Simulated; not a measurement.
BaAlGe: what symmetry allows forces and stress to be

```
CELL_PARAMETERS angstrom
4.32720 0.00000 0.00000
-2.16360 3.74746 0.00000
0.00000 0.00000 5.66774
ATOMIC_POSITIONS crystal
Ba 0.00000 0.00000 0.99343
Al 0.66667 0.33333 0.51614
Ge 0.33333 0.66667 0.49044
```

The calculation used DFT PBEsol, scalar-relativistic, plane waves, PAW.

Settings: cutoff 420 eV, Γ-centred mesh 12×12×8 on the computed 3-atom cell, Gaussian smearing of 0.10 eV; no spin polarisation.

This distorted cell has space group P3m1, with 6 operations.

Question: Without a calculation: in which directions can each atom feel a force?

Answer: A force must be left unchanged by every operation that keeps its atom in place, so it lies in the space that those operations leave fixed. Atoms that the group maps onto each other feel forces of one size.
```json
{"atom": "Ba1", "site symmetry": "3m.", "operations at the site": "6", "equivalent to atom": "1", "allowed force (Cartesian)": "along (0.00, 0.00, 1.00)"}
{"atom": "Al2", "site symmetry": "3m.", "operations at the site": "6", "equivalent to atom": "2", "allowed force (Cartesian)": "along (0.00, 0.00, 1.00)"}
{"atom": "Ge3", "site symmetry": "3m.", "operations at the site": "6", "equivalent to atom": "3", "allowed force (Cartesian)": "along (0.00, 0.00, 1.00)"}
```

That leaves 3 independent force components of 9, tied by 1 condition that the forces sum to zero, so 2 remain. A relaxation in this cell that keeps the symmetry moves the atoms in these directions alone.

Question: And the stress tensor?

Answer: It must be invariant under the point group, which leaves 2 independent components: yz, xz, xy vanish; xx = yy.

Question: Do the computed values obey this?

Answer: Yes. Forces (eV/Å):
```
Ba1  0.000  0.000  0.118
Al2  0.000  0.000 -0.063
Ge3  0.000  0.000 -0.055
```

Stress (GPa, compression positive, xx yy zz yz xz xy): -1.43 -1.43 -6.25 0.00 0.00 0.00. The program imposes the same operations on density, forces and stress, so this confirms the analysis and is no independent test of the calculation.

Timing: the PBEsol single point behind this (3 atoms in its input) needed 20 s of wall time on one thread (processor not recorded). Launch command: `dft run input.yaml --threads 1 --pin off --max-ram 1331MiB --backend cpu --events-out ev --progress --plain --runs-dir out`. The program was a development build.
